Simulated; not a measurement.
**P$_{22}$N: course of a relaxation**

All numbers below come from an electronic-structure code, DFT PBE+D3(BJ), scalar-relativistic, plane waves, PAW. Run with 420 eV cutoff, 4×4×4 k-mesh, shifted by half a step, Gaussian smearing of 0.10 eV, no spin polarisation.

What was changed: N after trading places with the vacancy, charge +0, atoms relaxed.

A cell with an odd number of electrons and no spin polarisation is a metal by construction and may be lower with spin.

In a supercell of 23 atoms the defect feels its periodic images, and the cell reads as a metal on the mesh, so a level in the gap can't be told from a carrier in the bands.

Spin polarisation was left out.

Command:

```bash
dft run input.yaml --threads 4 --pin off --max-ram 8192MiB --backend cpu --events-out ev --progress --plain --runs-dir out
```

Input:

```yaml
crystal:
  lattice:
    - [4.9837863878, -5.0957603402, -4.1668625431]
    - [-4.9837863878, 5.0957603402, -4.1668625431]
    - [4.9837863878, 5.0957603402, 4.1668625431]
  atoms:
    - { symbol: "N", position: [0.2140485946, 0.6076682551, 0.3936196606] }
    - { symbol: P, position: [0.7026180721, 0.929571066, 0.5602863272] }
    - { symbol: P, position: [0.8692847388, 0.429571066, 0.2269529939] }
    - { symbol: P, position: [0.5359514054, 0.429571066, 0.8936196606] }
    - { symbol: P, position: [0.0359514054, 0.929571066, 0.8936196606] }
    - { symbol: P, position: [0.3692847388, 0.929571066, 0.2269529939] }
    - { symbol: P, position: [0.3807152612, 0.1076682551, 0.0602863272] }
    - { symbol: P, position: [0.8807152612, 0.6076682551, 0.0602863272] }
    - { symbol: P, position: [0.0473819279, 0.1076682551, 0.7269529939] }
    - { symbol: P, position: [0.7140485946, 0.1076682551, 0.3936196606] }
    - { symbol: P, position: [0.5473819279, 0.6076682551, 0.7269529939] }
    - { symbol: P, position: [0.6307152612, 0.070428934, 0.7730470061] }
    - { symbol: P, position: [0.1307152612, 0.570428934, 0.7730470061] }
    - { symbol: P, position: [0.2973819279, 0.070428934, 0.4397136728] }
    - { symbol: P, position: [0.9640485946, 0.070428934, 0.1063803394] }
    - { symbol: P, position: [0.4640485946, 0.570428934, 0.1063803394] }
    - { symbol: P, position: [0.7973819279, 0.570428934, 0.4397136728] }
    - { symbol: P, position: [0.4526180721, 0.3923317449, 0.2730470061] }
    - { symbol: P, position: [0.9526180721, 0.8923317449, 0.2730470061] }
    - { symbol: P, position: [0.1192847388, 0.3923317449, 0.9397136728] }
    - { symbol: P, position: [0.7859514054, 0.3923317449, 0.6063803394] }
    - { symbol: P, position: [0.2859514054, 0.8923317449, 0.6063803394] }
    - { symbol: P, position: [0.6192847388, 0.8923317449, 0.9397136728] }
basis:
  ecutwfc: 420
  xc_grid: 2
kpoints:
  mp_grid: { grid: [4, 4, 4], shift: [0.5, 0.5, 0.5] }
hamiltonian:
  xc: pbe
  dispersion: d3bj
scf:
  occupations: { method: gaussian, width: 0.1 }
output:
  forces: true
  stress: false
  eigenvalues: true
  write_density: true
  write_potential: true
  elf: true
  volumetric_format: npy
relax:
  adjacent_minimum: "off"
  f_tol: 0.02
  max_steps: 60
```

F is the free energy.

Steps:

| step | F − F(1) (eV) | largest force component (eV/Å) |
| --- | --- | --- |
| 1 | 0.0000 | 2.651 |
| 2 | -1.4772 | 2.460 |
| 3 | -2.7274 | 0.862 |
| 4 | -2.8914 | 1.381 |
| 5 | -3.1097 | 0.474 |
| 6 | -3.1854 | 0.414 |
| 7 | -3.2125 | 0.276 |
| 8 | -3.2383 | 0.145 |
| 9 | -3.2447 | 0.048 |
| 10 | -3.2465 | 0.032 |
| 11 | -3.2469 | 0.029 |
| 12 | -3.2470 | 0.034 |
| 13 | -3.2457 | 0.052 |
| 14 | -3.2470 | 0.100 |
| 15 | -3.2473 | 0.032 |
| 16 | -3.2475 | 0.012 |

Relaxed structure:

```xyz
23
Lattice="4.9838 -5.0958 -4.1669 -4.9838 5.0958 -4.1669 4.9838 5.0958 4.1669" Properties=species:S:1:pos:R:3 pbc="T T T"
N    -0.2551    4.3623   -1.6800
P     1.7058    3.9758   -4.4746
P     3.5223   -1.1123   -4.7742
P     4.9514    4.1237   -0.2149
P    -0.0017    9.0333   -0.3438
P    -1.6277    4.0162   -4.4850
P     1.7034   -1.0947   -1.8089
P     1.5423   -1.0712   -5.9897
P     3.3313    4.0757    2.3260
P     5.0322   -1.1882   -1.7995
P     2.9200    4.3190   -1.2233
P     6.5328    1.0097    0.3824
P     1.9080    6.0310    0.1050
P     3.3353    1.1002    0.2873
P     4.9150   -4.0871   -3.9201
P     0.1238    1.1774   -3.7899
P     3.3798    0.9959   -3.8819
P     1.7958    1.1013   -2.3180
P     1.6075    1.0655   -6.6188
P     3.3685    6.2710    1.7689
P     5.1761    0.9031   -2.5862
P    -0.1027    5.9199   -2.2677
P     3.2803    6.2102   -2.3958
```

The run converged. It took 9.2 min on 4 threads of Intel(R) Xeon(R) Platinum 8259CL CPU @ 2.50GHz (Skylake/Cascade Lake) (shared host), peak memory 1.6 GiB.